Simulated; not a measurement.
## SrLaNiO4: what a change of scf.algorithm does

Level of theory: PBE+U (Ni 6.2 eV), collinear spin, scalar-relativistic; plane waves to 420 eV (PAW set soft_2), k-mesh 5×5×5. These are the settings of the reference run.

Cell:

```
cell
1.0
     3.8847    3.8847    0.0000
     1.9424    1.9424   -6.2495
    -3.8847    7.7694    0.0000
La Ni O Sr
3 3 12 3
Direct
  0.6397 0.7206 0.0000
  0.9730 0.7206 0.3333
  0.3064 0.7206 0.6667
  0.9962 0.0075 0.0000
  0.3296 0.0075 0.3333
  0.6629 0.0075 0.6667
  0.1641 0.6718 0.0000
  0.4974 0.6718 0.3333
  0.8307 0.6718 0.6667
  0.8277 0.3447 0.0000
  0.1610 0.3447 0.3333
  0.4943 0.3447 0.6667
  0.1727 0.9879 0.1667
  0.5061 0.9879 0.5000
  0.8394 0.9879 0.8333
  0.3394 0.9879 0.8333
  0.6727 0.9879 0.1667
  0.0061 0.9879 0.5000
  0.3602 0.2797 0.0000
  0.6935 0.2797 0.3333
  0.0268 0.2797 0.6667
```

The reference run of this cell is solved again as a single point with these keys changed:

| key | reference run | changed run |
| --- | --- | --- |
| scf.algorithm | not typed | density_mixing |

Question: How does the changed run end?

Answer: 

| quantity | reference run | changed run |
| --- | --- | --- |
| energy, changed less reference (meV an atom) | 0 | 0.0 |
| pressure (GPa) | 0.0 | 0.0 |
| largest force (eV/Å) | 0.04 | 0.04 |
| gap on the mesh (eV) | 0.00 | 0.00 |
| moment of the cell (μB) | 3.00 | 3.00 |

The results hardly move, so this setting matters little here, or the typed value is the one that the program takes anyway. It took 20 iterations.

Caveats: the reference run: bands were filled unevenly over the k points at some point of the run; the reference run: open f or d shells may hold a state above the lowest; a single point, atoms not relaxed again.

Time and hardware: 3 timed runs behind this (inputs of 7 to 21 atoms) needed 28 to 89 s of wall time each, on 8 threads of Intel Xeon 6975P-C (Granite Rapids). Of these: PBE+U single point (21 atoms), 31 s; PBE+U cell relaxation (7 atoms), 89 s. Launch command: `dft run input.yaml --threads 8 --pin off --max-ram 14336MiB --backend cpu --events-out ev --progress --plain --runs-dir out`. The times give a sense of scale, and aren't a controlled comparison. The hosts were shared, and the program was a development build.
